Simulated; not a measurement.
## Calculated with an electronic-structure code: Cu2SnHgS4, single run

Input:

```yaml
crystal:
  lattice:
    - [0.0, 5.575879, 0.0]
    - [5.575879, 0.0, 0.0]
    - [2.787939, 2.787939, -5.426184]
  atoms:
    - { symbol: Hg, position: [0.0, 0.0, 0.0] }
    - { symbol: Sn, position: [0.5, 0.5, 0.0] }
    - { symbol: Cu, position: [0.25, 0.75, 0.5] }
    - { symbol: Cu, position: [0.75, 0.25, 0.5] }
    - { symbol: S, position: [0.60342, 0.60342, 0.27356] }
    - { symbol: S, position: [0.39658, 0.87698, 0.72644] }
    - { symbol: S, position: [0.12302, 0.12302, 0.27356] }
    - { symbol: S, position: [0.87698, 0.39658, 0.72644] }
  symmetry: { tolerance: 0.0003 }
kpoints:
  mp_grid: { grid: [4, 4, 4], shift: [0, 0, 0] }
magnetization:
  spin_polarized: false
scf:
  occupations: { method: tetrahedron_uncorrected }
  algorithm: direct_min
hamiltonian:
  pseudopotentials: { kind: paw }
  xc: pbe
basis:
  ecutwfc: 420
output:
  forces: true
  stress: true
  eigenvalues: true
```

Launch command:

```bash
dft run input.yaml --threads 1 --pin off --max-ram 2560MiB --backend cpu --events-out ev --progress --plain --runs-dir out
```

Origin of the cell: a database entry, scaled a little.

Output:

```
Error: inconsistent input (scf.algorithm, scf.occupations.method): direct minimisation with tetrahedron occupations — the free energy that is minimised is that of smeared or fixed occupations, and a tetrahedron fill has neither; use a smearing scheme or fixed occupations, or the default algorithm without scf.convergence.dm_fallback
```

The input was rejected before any iteration.

Caveats: no moments, though an odd count or open d shells may carry them; no spin-orbit coupling, though heavy elements are present; the k mesh is coarse if the cell is a metal.

Timing: the run behind this (8 atoms in its input) lasted 0.01 s of wall time on one thread (processor not recorded). The program was a development build.
